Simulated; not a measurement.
# FeN under strain

Theory: DFT PBE, scalar-relativistic, plane waves, PAW. Run with 420 eV cutoff, 14×14×10 k-mesh, Gaussian smearing of 0.10 eV, no spin polarisation.

The relaxed crystal:

```
CELL_PARAMETERS angstrom
2.11164 2.11164 0.00000
-2.11164 2.11164 0.00000
0.00000 0.00000 4.22328
ATOMIC_POSITIONS crystal
Fe 0.00000 0.00000 0.00000
Fe 0.50000 0.50000 0.50000
N 0.50000 0.00000 0.25000
N 0.00000 0.50000 0.75000
```

Deformation: all cell vectors scaled alike, the atoms relaxed, all within the symmetry that the strain leaves. Energies are extrapolated to zero smearing. On this cell's mesh the reference holds a stress of up to 0.15 GPa.

| strain (%) | ΔE (meV/atom) | a (Å) | b (Å) | c (Å) |
| --- | --- | --- | --- | --- |
| -3.0 | 71.4 | 2.897 | 2.897 | 4.097 |
| -2.0 | 30.6 | 2.927 | 2.927 | 4.139 |
| -1.0 | 7.4 | 2.956 | 2.956 | 4.181 |
| +0.0 | 0.0 | 2.986 | 2.986 | 4.223 |
| +1.0 | 7.0 | 3.016 | 3.016 | 4.266 |
| +2.0 | 27.0 | 3.046 | 3.046 | 4.308 |
| +3.0 | 58.7 | 3.076 | 3.076 | 4.350 |

(1) What stiffness (1/V) d²E/dε² at zero strain does a cubic fit over all points give?

Answers

(1) A cubic fit gives (1/V) d²E/dε² = 2459 GPa at zero strain (nine times the bulk modulus at fixed shape).

Timing: 7 of the runs behind this (PBE single point; inputs of 4 atoms) took 18 to 27 s of wall time each (median 23 s), on one thread (processor not recorded). The program was a development build.
